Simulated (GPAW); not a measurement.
**HfPbO3 in GPAW: the effect of target pressure**

The system is HfPbO3.

```
Pb Hf O
1.0
     4.15548    0.00000    0.00000
     0.00000    4.15548    0.00000
     0.00000    0.00000    4.15548
Pb Hf O
1 1 3
Direct
  0.00000 0.00000 0.00000
  0.50000 0.50000 0.50000
  0.50000 0.50000 0.00000
  0.50000 0.00000 0.50000
  0.00000 0.50000 0.50000
```

The cell comes from a database or a generator and needn't be the stable form of this composition.

Alike in all runs:

```yaml
Program: GPAW 26.7.0
Task: relaxation of cell and atoms
Functional: PBEsol
Potentials_or_basis: PAW data sets generated in the run's folder for this functional
Cutoff: 800 eV
Basis: pw
k_mesh: 6 × 6 × 6
Occupations: fermi-dirac, width 0.05 eV
Spin: no spin polarisation
```

Each run relaxes the cell or the atoms first.

```tsv
target pressure	target pressure	relaxed volume (Å³/atom)
0 GPa	-	14.01
2 GPa	2 GPa	13.86
5 GPa	5 GPa	?
10 GPa	10 GPa	13.34
20 GPa	20 GPa	12.80
30 GPa	30 GPa	12.35
```

**Question.** What does the run with target pressure 5 GPa give?

**Answer.** Relaxed volume 13.65 Å³/atom.

Worked out: In Murnaghan's law V^(-B') rises as a straight line in P. The other rows fit best with B' = 3.8, V0 = 14.01 Å³/atom and B0 = 186 GPa, which gives 13.65 Å³/atom at 5 GPa, against the run's 13.65.

Caveats: the real-space grid changes only in steps as the cell moves.

Time and hardware: 6 timed runs behind this (PBEsol cell relaxation; inputs of 5 atoms) needed 2.3 to 3.7 min of wall time each (median 3 min), on one thread of Arm Neoverse V2. The hosts were shared with other jobs, which can slow a run.
